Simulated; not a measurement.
SrGa₄: the relaxed cell by functional

The starting cell is an entry of the Crystallography Open Database (1965):

```
CELL_PARAMETERS angstrom
-2.22000 2.22000 5.37500
2.22000 -2.22000 5.37500
2.22000 2.22000 -5.37500
ATOMIC_POSITIONS crystal
Sr 0.00000 0.00000 0.00000
Ga 0.38000 0.38000 0.00000
Ga 0.62000 0.62000 0.00000
Ga 0.75000 0.25000 0.50000
Ga 0.25000 0.75000 0.50000
```

Atoms and cell were relaxed at zero pressure with plane-wave PAW DFT (one set of PAW datasets, made under PBE, for all functionals; 420 eV; 8×8×8 Γ-centred mesh, fermi-dirac occupations of width 0.100 eV; no spin polarisation, no spin-orbit coupling, no dispersion correction), keeping the symmetry (I4/mmm, No. 139).

**Question.** Which functional gives the smallest cell, and how wide is the spread?

**Answer.** The relaxed conventional cells:

```
functional  a (Å)   c (Å)  volume (Å³/atom)  formation energy (eV/atom)
       LDA  4.344  10.462             19.75                      -0.471
    PBEsol  4.402  10.611             20.56                      -0.448
       PBE  4.497  10.793             21.83                      -0.415
 the entry  4.440  10.750             21.19                           –
```

LDA gives the smallest volume and PBE the largest, 10.5 % more, the usual order, since LDA overbinds and PBE's gradient terms loosen the lattice. Against the entry's volume: LDA -6.8 %, PBEsol -3.0 %, PBE +3.0 %; PBEsol and PBE come about as near. The formation energies span 0.06 eV an atom, lowest under LDA.

Caveats: each relaxation keeps the start's symmetry, so a distorted cell may lie lower; computed cells are at 0 K with fixed nuclei, while the entry holds thermal expansion, often some tenths of a per cent in volume and more in soft crystals; formation energies are at zero smearing against the elements' usual phases under the same functional, gases as free molecules, uncorrected.

Time and hardware: 4 timed runs behind this (inputs of 5 atoms) took 33 to 52 s of wall time each, on 2 threads of Arm Neoverse V1. Launch command: `dft run input.yaml --threads 2 --pin off --max-ram 5632MiB --backend cpu --events-out ev --progress --plain --runs-dir out`. The hosts were shared with other jobs. The program was a development build.
